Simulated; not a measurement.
# SrC2: the effect of functional

SrC2:

```
Sr C
1.0
    -2.08422    2.08422    3.42752
     2.08422   -2.08422    3.42752
     2.08422    2.08422   -3.42752
Sr C
1 2
Cartesian
  0.0000 0.0000 0.0000
  0.0000 0.0000 4.0308
  0.0000 0.0000 2.8243
```

The cell isn't the ideal one: volume scaled by 1.04.

Alike in all runs:

* Program: an electronic-structure code
* Task: single point
* Potentials or basis: built-in PAW
* k mesh: 9 × 9 × 9
* Occupations: fermi-dirac, width 0.05 eV
* Spin: no spin polarisation

Q: One run gave: gap on the mesh 2.36 eV; pressure 2.4 GPa; largest force 4.40 eV/Å. Which functional did it use?
A. LDA
B. r2SCAN
C. PBEsol

A: B.

| functional | cutoff | gap on the mesh (eV) | pressure (GPa) | largest force (eV/Å) |
| --- | --- | --- | --- | --- |
| LDA | 420 eV (not typed: the program's choice for these potentials) | 1.87 | -0.7 | 4.47 |
| PBEsol | 420 eV (not typed: the program's choice for these potentials) | 1.91 | 1.6 | 5.06 |
| r2SCAN | 500 eV (not typed: the program's choice for these potentials) | 2.36 | 2.4 | 4.40 |

Caveats: odd divisions of the mesh miss points on the zone boundary, where band edges often lie, so the gap on the mesh can be too wide; the PAW data sets come from PBE, with cores solved anew for the run's functional, which leaves a small shift of forces and pressure; forces of over 1 eV/Å show positions far from the minimum, so gaps and moduli don't describe the material at rest.

A k mesh can miss the band edges.

Runs at the PBE level aren't shown here.

Wall-clock times with 3 atoms in the input: LDA single point, 1.8 s; PBEsol single point, 1.8 s; r2SCAN single point, 5.6 s. They ran on 2 threads of Arm Neoverse V1. Launch command: `dft run input.yaml --threads 2 --pin off --max-ram 5632MiB --backend cpu --events-out ev --progress --plain --runs-dir out`. Each time covers all that its run computed. The hosts were shared, and the program was a development build.
